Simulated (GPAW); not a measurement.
# KAlO3 (Pm-3m) in GPAW: equation of state with LDA

Aim: the equation of state of KAlO3 with LDA.

Everything below comes from runs of GPAW 26.7.0. Logs are shortened: lines on timing, memory, paths and dates and some standing lists are left out, and cuts for length are marked. The log counts tension as positive stress, the text compression.

## 1. The structure

The structure is cubic, space group Pm-3m (No. 221). The conventional cell has a = 3.867 Å, b = 3.867 Å, c = 3.867 Å, α = 90.00°, β = 90.00°, γ = 90.00°. K (site symmetry m-3m) is surrounded by 12 O at 2.73 Å. Al (site symmetry m-3m) is surrounded by 6 O at 1.93 Å. Around O (site symmetry 4/mmm) lie 2 Al at 1.93 Å.

The cell comes from a database or a generator and needn't be the stable form of this composition.

## 2. Equation of state, LDA

Contents of run.py:

```python
from ase import Atoms
from ase.eos import EquationOfState
from ase.io import Trajectory
from ase.units import GPa
from gpaw import GPAW, PW

atoms = Atoms(['K', 'Al', 'O', 'O', 'O'],
              cell=[[3.867014, 0.0, 0.0],
                    [0.0, 3.867014, 0.0],
                    [0.0, 0.0, 3.867014]],
              scaled_positions=[[0.0, 0.0, 0.0],
                                [0.5, 0.5, 0.5],
                                [0.0, 0.5, 0.5],
                                [0.5, 0.0, 0.5],
                                [0.5, 0.5, 0.0]],
              pbc=True)

traj = Trajectory('eos.traj', 'w')
volumes, energies = [], []
for x in [0.94, 0.96, 0.98, 1.0, 1.02, 1.04, 1.06]:
    a = atoms.copy()
    a.set_cell(atoms.cell * x**(1 / 3), scale_atoms=True)
    calc = GPAW(mode=PW(800),
                xc='LDA',
                kpts={'size': (7, 7, 7), 'gamma': True},
                occupations={'name': 'fermi-dirac', 'width': 0.05},
                nbands=28,
                convergence={'density': 1e-05, 'energy': 1e-05},
                maxiter=150,
                txt=f'eos-{x:.2f}.txt')
    a.calc = calc
    energies.append(a.get_potential_energy(force_consistent=True))
    volumes.append(a.get_volume())
    p = -a.get_stress()[:3].mean() / GPa
    calc.write(f'eos-{x:.2f}.gpw')
    traj.write(a)
    print(f'{x:.2f} {volumes[-1]:10.4f} A^3 {energies[-1]:14.6f} eV {p:9.3f} GPa', flush=True)

v0, e0, B = EquationOfState(volumes, energies, eos='birchmurnaghan').fit()
print(f'V0 = {v0:.4f} A^3, E0 = {e0:.6f} eV, B0 = {B / GPa:.2f} GPa')
```

Potentials or basis: the program's PAW data sets (release 1.2.1) made for this functional, pw.

Command:

```bash
$ OMP_NUM_THREADS=1 python run.py
```

The log of the run:

```text
__  _  _
 | _ |_)|_||  |
 |__||  | ||/\| - 26.7.0

Input parameters:
  mode=PW(ecut=800.0),
  convergence={'density': 1e-05, 'energy': 1e-05},
  kpts=MonkhorstPack(size=(7, 7, 7), gamma=True),
  maxiter=150,
  nbands=28,
  occupations=Occupations(name='fermi-dirac', width=0.05),
  xc=XC(name='LDA')

Diagonalizing LCAO Hamiltonian
Converting LCAO to pw mode
   .--------.
  /|        |
 * |        |
 |O|   Al   |
 | |  O     |
 | .--------.
 |/    O   /
 K--------*

Atoms  # Å, Bohr magnetons
|   | symbol |        x |        y |        z |    initial magnetic moments |
|---|--------|----------|----------|----------|-----------------------------|
| 0 |      K | 0.000000 | 0.000000 | 0.000000 | ( 0.0000,  0.0000,  0.0000) |
| 1 |     Al | 1.894037 | 1.894037 | 1.894037 | ( 0.0000,  0.0000,  0.0000) |
| 2 |      O | 0.000000 | 1.894037 | 1.894037 | ( 0.0000,  0.0000,  0.0000) |
| 3 |      O | 1.894037 | 0.000000 | 1.894037 | ( 0.0000,  0.0000,  0.0000) |
| 4 |      O | 1.894037 | 1.894037 | 0.000000 | ( 0.0000,  0.0000,  0.0000) |

Unit cell  # Å
| periodic |        x |        y |        z |  lengths |    angles |
|----------|----------|----------|----------|----------|-----------|
|      yes | 3.788073 | 0.000000 | 0.000000 | 3.788073 | 90.000000 |
|      yes | 0.000000 | 3.788073 | 0.000000 | 3.788073 | 90.000000 |
|      yes | 0.000000 | 0.000000 | 3.788073 | 3.788073 | 90.000000 |

Number of symmetries: 48
Symmetry operations  # r_c * U_cc + t_c -> r_c
|    | kind |            matrix            |
|----|------|------------------------------|
|  0 |  E   |  1, 0, 0,  0, 1, 0,  0, 0, 1 |
|  1 |  σ   |  1, 0, 0,  0, 1, 0,  0, 0,-1 |
|  2 |  σ   |  1, 0, 0,  0, 0, 1,  0, 1, 0 |
|  3 |  C4  |  1, 0, 0,  0, 0, 1,  0,-1, 0 |
|  4 |  C4  |  1, 0, 0,  0, 0,-1,  0, 1, 0 |
|  5 |  σ   |  1, 0, 0,  0, 0,-1,  0,-1, 0 |
|  6 |  σ   |  1, 0, 0,  0,-1, 0,  0, 0, 1 |
|  7 |  C2  |  1, 0, 0,  0,-1, 0,  0, 0,-1 |
|  8 |  σ   |  0, 1, 0,  1, 0, 0,  0, 0, 1 |
|  9 |  C2  |  0, 1, 0,  1, 0, 0,  0, 0,-1 |
| 10 |  C3  |  0, 1, 0,  0, 0, 1,  1, 0, 0 |
| 11 |  S6  |  0, 1, 0,  0, 0, 1, -1, 0, 0 |
| 12 |  S6  |  0, 1, 0,  0, 0,-1,  1, 0, 0 |
| 13 |  C3  |  0, 1, 0,  0, 0,-1, -1, 0, 0 |
| 14 |  C4  |  0, 1, 0, -1, 0, 0,  0, 0, 1 |
| 15 |  S4  |  0, 1, 0, -1, 0, 0,  0, 0,-1 |
| 16 |  C3  |  0, 0, 1,  1, 0, 0,  0, 1, 0 |
| 17 |  S6  |  0, 0, 1,  1, 0, 0,  0,-1, 0 |
| 18 |  σ   |  0, 0, 1,  0, 1, 0,  1, 0, 0 |
| 19 |  C4  |  0, 0, 1,  0, 1, 0, -1, 0, 0 |
| 20 |  C2  |  0, 0, 1,  0,-1, 0,  1, 0, 0 |
| 21 |  S4  |  0, 0, 1,  0,-1, 0, -1, 0, 0 |
| 22 |  S6  |  0, 0, 1, -1, 0, 0,  0, 1, 0 |
| 23 |  C3  |  0, 0, 1, -1, 0, 0,  0,-1, 0 |
| 24 |  S6  |  0, 0,-1,  1, 0, 0,  0, 1, 0 |
| 25 |  C3  |  0, 0,-1,  1, 0, 0,  0,-1, 0 |
| 26 |  C4  |  0, 0,-1,  0, 1, 0,  1, 0, 0 |
| 27 |  σ   |  0, 0,-1,  0, 1, 0, -1, 0, 0 |
| 28 |  S4  |  0, 0,-1,  0,-1, 0,  1, 0, 0 |
| 29 |  C2  |  0, 0,-1,  0,-1, 0, -1, 0, 0 |
| 30 |  C3  |  0, 0,-1, -1, 0, 0,  0, 1, 0 |
| 31 |  S6  |  0, 0,-1, -1, 0, 0,  0,-1, 0 |
| 32 |  C4  |  0,-1, 0,  1, 0, 0,  0, 0, 1 |
| 33 |  S4  |  0,-1, 0,  1, 0, 0,  0, 0,-1 |
| 34 |  S6  |  0,-1, 0,  0, 0, 1,  1, 0, 0 |
| 35 |  C3  |  0,-1, 0,  0, 0, 1, -1, 0, 0 |
| 36 |  C3  |  0,-1, 0,  0, 0,-1,  1, 0, 0 |
| 37 |  S6  |  0,-1, 0,  0, 0,-1, -1, 0, 0 |
| 38 |  σ   |  0,-1, 0, -1, 0, 0,  0, 0, 1 |
| 39 |  C2  |  0,-1, 0, -1, 0, 0,  0, 0,-1 |
| 40 |  σ   | -1, 0, 0,  0, 1, 0,  0, 0, 1 |
| 41 |  C2  | -1, 0, 0,  0, 1, 0,  0, 0,-1 |
| 42 |  C2  | -1, 0, 0,  0, 0, 1,  0, 1, 0 |
| 43 |  S4  | -1, 0, 0,  0, 0, 1,  0,-1, 0 |
| 44 |  S4  | -1, 0, 0,  0, 0,-1,  0, 1, 0 |
| 45 |  C2  | -1, 0, 0,  0, 0,-1,  0,-1, 0 |
| 46 |  C2  | -1, 0, 0,  0,-1, 0,  0, 0, 1 |
| 47 |  i   | -1, 0, 0,  0,-1, 0,  0, 0,-1 |

BZ-sampling:
  Number of BZ points: 343
  Number of IBZ points: 20

  Monkhorst-Pack size: [7, 7, 7]
  Monkhorst-Pack shift: [0, 0, 0]

K-points  # in reciprocal-cell coordinates
|     |                                coordinates |     weight |
|-----|--------------------------------------------|------------|
|   0 | (  0.00000000,   0.00000000,   0.00000000) | 0.00291545 |
|   1 | (  0.14285714,   0.00000000,   0.00000000) | 0.01749271 |
|   2 | (  0.14285714,   0.14285714,   0.00000000) | 0.03498542 |
|   3 | (  0.14285714,   0.14285714,   0.14285714) | 0.02332362 |
|   4 | (  0.28571429,   0.00000000,   0.00000000) | 0.01749271 |
|   5 | (  0.28571429,   0.14285714,   0.00000000) | 0.06997085 |
|   6 | (  0.28571429,   0.14285714,   0.14285714) | 0.06997085 |
|   7 | (  0.28571429,   0.28571429,   0.00000000) | 0.03498542 |
|   8 | (  0.28571429,   0.28571429,   0.14285714) | 0.06997085 |
|   9 | (  0.28571429,   0.28571429,   0.28571429) | 0.02332362 |
| ... |                                            |            |
|  19 | (  0.42857143,   0.42857143,   0.42857143) | 0.02332362 |

Plane wave coefficients: 2817
Cutoff: 800.0 eV

Spin-components: 1 (collinear spins)
Bands:           28
Projectors:      25
Spin-degeneracy: 2
Datatype:        complex128

Parallelization:
  kpt:    1
  domain: 1
  band:   1

Density:
  Valence electrons: 30.0
  Components: 1
  Grid points: [25 25 25]
  Charge: 0.0  # |e|

Potential:
  Grid points: [25 25 25]

species:
  K:
    name:    Potassium
    Z:       19.0
    valence: 9
    core:    10
    charge:  0.0  # [|e|]
    compensation charges:
      type: gauss
      rc: 0.35  # [Å]
      lmax: 2
    cutoffs:
      filter: 1.91  # [Å]
      core: 1.27  # [Å]
    projectors
    | kind |    occ | energy [eV] | rcut [Å] |
    |------|--------|-------------|----------|
    |   3s |  2.000 |     -35.177 |    1.122 |
    |   4s |  1.000 |      -2.428 |    1.122 |
    |   3p |  6.000 |     -18.839 |    1.106 |
    |    p |        |       8.373 |    1.106 |
    |    d |        |       0.000 |    0.937 |

    Using partial waves for K as LCAO basis

  Al:
    name:    Aluminium
    Z:       13.0
    valence: 3
    core:    10
    charge:  0.0  # [|e|]
    compensation charges:
      type: gauss
      rc: 0.34  # [Å]
      lmax: 2
    cutoffs:
      filter: 1.91  # [Å]
      core: 2.36  # [Å]
    projectors
    | kind |    occ | energy [eV] | rcut [Å] |
    |------|--------|-------------|----------|
    |   3s |  2.000 |      -7.830 |    1.085 |
    |   3p |  1.000 |      -2.783 |    1.085 |
    |    s |        |      19.382 |    1.085 |
    |    p |        |      24.428 |    1.085 |
    |    d |        |       0.000 |    1.085 |

    Using partial waves for Al as LCAO basis

  O:
    name:    Oxygen
    Z:       8.0
    valence: 6
    core:    2
    charge:  0.0  # [|e|]
    compensation charges:
      type: gauss
      rc: 0.21  # [Å]
      lmax: 2
    cutoffs:
      filter: 1.17  # [Å]
      core: 0.83  # [Å]
    projectors
    | kind |    occ | energy [eV] | rcut [Å] |
    |------|--------|-------------|----------|
    |   2s |  2.000 |     -23.752 |    0.688 |
    |   2p |  4.000 |      -9.195 |    0.598 |
    |    s |        |       3.459 |    0.688 |
    |    p |        |      18.016 |    0.598 |
    |    d |        |       0.000 |    0.619 |

    Using partial waves for O as LCAO basis

Reference energy: -29002.815498  # eV

eigensolver:
  PPCG
  Converge bands: occupied
  niter=2

density mixing:
  MSR1-Mixer
  Pratt-step length: 0.05
  Maximum mixing coefficient: 0.75
  Old densities: 10
  SVD Regularization: 0.005
  Good broyden scale: 1.0
  Trust region scale: 1.0
  Backstep threshold: 4.0
  History deletion threshold: 6.0
  Fourier metric: weight=20.0, sigma=0.015

occupation numbers:
  Fermi-Dirac:
    width: 0.0500  # eV

poisson solver:
  ecut: 6400.0  # eV

xc functional:
  name: None

convergence criteria:
- Maximum integral of absolute [dens]ity change: 1e-05 electrons / valence electron
- Maximum [total energy] change in last 3 cyles: 1e-05 eV / valence electron
- Maximum integral of absolute [eigenst]ate change: 4e-08 eV^2 / valence electron
maximum number of iterations: 150

SCF iterations
|iter     | |      energy | eigst |  dens |
|---------|-|-------------|-------|-------|
|iter:   1| |  -33.225555 | +0.21 |       |
|iter:   2| |  -32.937908 | -2.17 | -1.06 |
|iter:   3| |  -32.003888 | -1.51 | -1.11 |
|iter:   4| |  -31.996718 | -3.37 | -1.63 |
|iter:   5| |  -31.996979 | -4.12 | -1.99 |
|iter:   6| |  -31.997031 | -6.07 | -3.03 |
|iter:   7| |  -31.997047c| -7.34 | -3.60 |
|iter:   8| |  -31.997047c| -7.62c| -4.43 |
|iter:   9| |  -31.997047c| -8.59c| -5.22c|

Converged in 9 steps
Energy contributions relative to reference atoms: (reference = -29002.815498)

Energy contributions:
  Kinetic:          28.286119
  Coulomb:         -25.255024
  Zero:             -0.076367
  External:          0.000000
  Xc:              -34.931325
  Entropy:          -0.040901
  Spinorbit:         0.000000
  ----------------------------
  Free energy:     -32.017497
  Extrapolated:    -31.997047

dipole moment: (-24.363276, -24.363276, -24.363276)  # |e|*Ang

Fermi level: 3.618
Eigenvalues  # (at kpt = [0.000, 0.000, 0.000])
| band index |      eig [eV] | occ [0-2] |
|------------|---------------|-----------|
|          0 |       -22.273 |     2.000 |
|        ... |               |           |
|          5 |        -6.147 |     2.000 |
|          6 |        -6.147 |     2.000 |
|          7 |        -0.368 |     2.000 |
|          8 |        -0.368 |     2.000 |
|          9 |        -0.368 |     2.000 |
|         10 |         3.073 |     2.000 |
[... 8 lines left out ...]
|         19 |        13.745 |     0.000 |
|         20 |        14.161 |     0.000 |
|        ... |               |           |
|         27 |        21.081 |     0.000 |

No gap
No difference between direct/indirect transitions

Stress tensor  # eV/Ang^3
|        x |        y |        z |
|----------|----------|----------|
| 0.017731 | 0.000000 | 0.000000 |
| 0.000000 | 0.017731 | 0.000000 |
| 0.000000 | 0.000000 | 0.017731 |

# Writing to eos-0.94.gpw (mode='')
```

Wall time 2.5 min (1 thread of Arm Neoverse V2, shared host); peak memory 0.29 GiB.

What came out:

```yaml
Equilibrium_volume: "10.67 Å³/atom (rough: see the caveat)"
Bulk_modulus: 147 GPa (rough)
```

Energy against volume, from the lowest point:
| volume (Å³/atom) | energy (meV/atom) |
| --- | --- |
| 10.871 | 0.00 |
| 11.103 | 5.87 |
| 11.334 | 15.48 |
| 11.565 | 28.36 |
| 11.797 | 44.20 |
| 12.028 | 62.67 |
| 12.259 | 83.48 |

Caveat: the minimum lies near or beyond the end of the volumes run.
